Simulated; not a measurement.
## YHg: do energies and stresses tell the same story?

Theory: DFT PBE, scalar-relativistic, plane waves, PAW.

Plane waves to 420 eV, a k mesh through Γ of 12×12×12 on the computed 2-atom cell and Gaussian smearing (0.10 eV); no spin polarisation.

Relaxed cell: Pm-3m, a = 3.727 Å, b = 3.727 Å, c = 3.727 Å, α = 90.00°, β = 90.00°, γ = 90.00°, 2 atoms in the primitive cell. Whether it is the stable form of this composition wasn't checked.

Energies at zero smearing and pressures from the stress tensor, at volumes with shape and atoms relaxed:
```json
{"V (Å³/atom)": "22.787", "E − E(first) (meV/atom)": "0.00", "P (GPa)": "11.11"}
{"V (Å³/atom)": "23.563", "E − E(first) (meV/atom)": "-45.23", "P (GPa)": "7.62"}
{"V (Å³/atom)": "24.340", "E − E(first) (meV/atom)": "-74.87", "P (GPa)": "4.65"}
{"V (Å³/atom)": "25.117", "E − E(first) (meV/atom)": "-91.21", "P (GPa)": "2.13"}
{"V (Å³/atom)": "25.894", "E − E(first) (meV/atom)": "-96.23", "P (GPa)": "-0.01"}
{"V (Å³/atom)": "26.671", "E − E(first) (meV/atom)": "-91.67", "P (GPa)": "-1.81"}
{"V (Å³/atom)": "27.447", "E − E(first) (meV/atom)": "-79.03", "P (GPa)": "-3.34"}
{"V (Å³/atom)": "28.483", "E − E(first) (meV/atom)": "-51.79", "P (GPa)": "-5.01"}
```

Check P = −dE/dV between neighbouring volumes, and get the bulk modulus from the pressures alone.

With 1 eV/Å³ = 160.2 GPa:
```csv
middle V (Å³/atom),−ΔE/ΔV (GPa),mean P (GPa)
23.175,9.329,9.363
23.952,6.113,6.137
24.729,3.370,3.393
25.505,1.035,1.063
26.282,-0.940,-0.910
27.059,-2.607,-2.578
27.965,-4.214,-4.175
```

The two differ by 0.04 GPa at most. The mean of two end pressures misses the average over a step by about ΔV² P″/12, up to 0.05 GPa here; with that taken off 0.02 GPa remains. Around V = 25.894 Å³/atom, the two neighbours give B = −V ΔP/ΔV = 25.894 × 3.95 / 1.554 = 65.8 GPa, against B0 = 65.5 GPa from the Birch–Murnaghan fit of the energies.

Spin–orbit coupling is left out, which can shift energies with elements as heavy as these.

Cost: 9 runs of about 0.56 core-minutes in all, on AMD EPYC 9R45 (Zen 5) (shared hosts).